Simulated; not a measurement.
BaF2 (Frankdicksonite):

```xyz
3
Lattice="0.0000 3.1000 3.1000 3.1000 0.0000 3.1000 3.1000 3.1000 0.0000" Properties=species:S:1:pos:R:3 pbc="T T T"
Ba    0.0000    0.0000    0.0000
F     4.6501    4.6501    4.6501
F     1.5500    1.5500    1.5500
```

Program: an electronic-structure code. Alike in all runs: potentials or basis built-in PAW; cell as given.

Q: Order these runs on this cell by their band gap on the k mesh, lowest first.
A. level r2SCAN; spin SOC, no magnetisation; k mesh 6 × 6 × 6; cutoff (eV) 500; smearing fermi-dirac 0.05 eV; points for each segment of the path 14; mesh quality not flagged
B. level HSE06; spin off; k mesh 4 × 4 × 4; cutoff (eV) 420; smearing fermi-dirac 0.05 eV; points for each segment of the path 4; mesh quality coarse
C. level LDA; spin off; k mesh 8 × 8 × 8; cutoff (eV) 420; smearing fixed; mesh quality not flagged
D. level HSE03; spin off; k mesh 4 × 4 × 4; cutoff (eV) 420; smearing fermi-dirac 0.05 eV; points for each segment of the path 4; mesh quality coarse
E. level PBEsol0; spin off; k mesh 4 × 4 × 4; cutoff (eV) 420; smearing fermi-dirac 0.05 eV; points for each segment of the path 4; mesh quality coarse

A: C (6.45 eV), A (7.41 eV), D (8.49 eV), B (8.75 eV), E (9.42 eV).

Caveats: some runs use coarse meshes; spin-orbit coupling is left out, which moves the levels of the heavy elements (some runs).

A k mesh can miss the band edges.

Runs at the PBE level aren't shown here.

Timing: 5 timed runs behind this (inputs of 3 atoms) took 9 s to 1.9 min of wall time each (median 86 s), on 2 threads of Arm Neoverse V1 or Arm Neoverse V2. For example: r2SCAN band structure with spin-orbit coupling, 50 s; HSE03 band structure, 86 s; HSE06 band structure, 89 s; PBEsol0 band structure, 1.9 min. Each time covers all that its run computed. The hosts were shared with other jobs. The program was a development build.
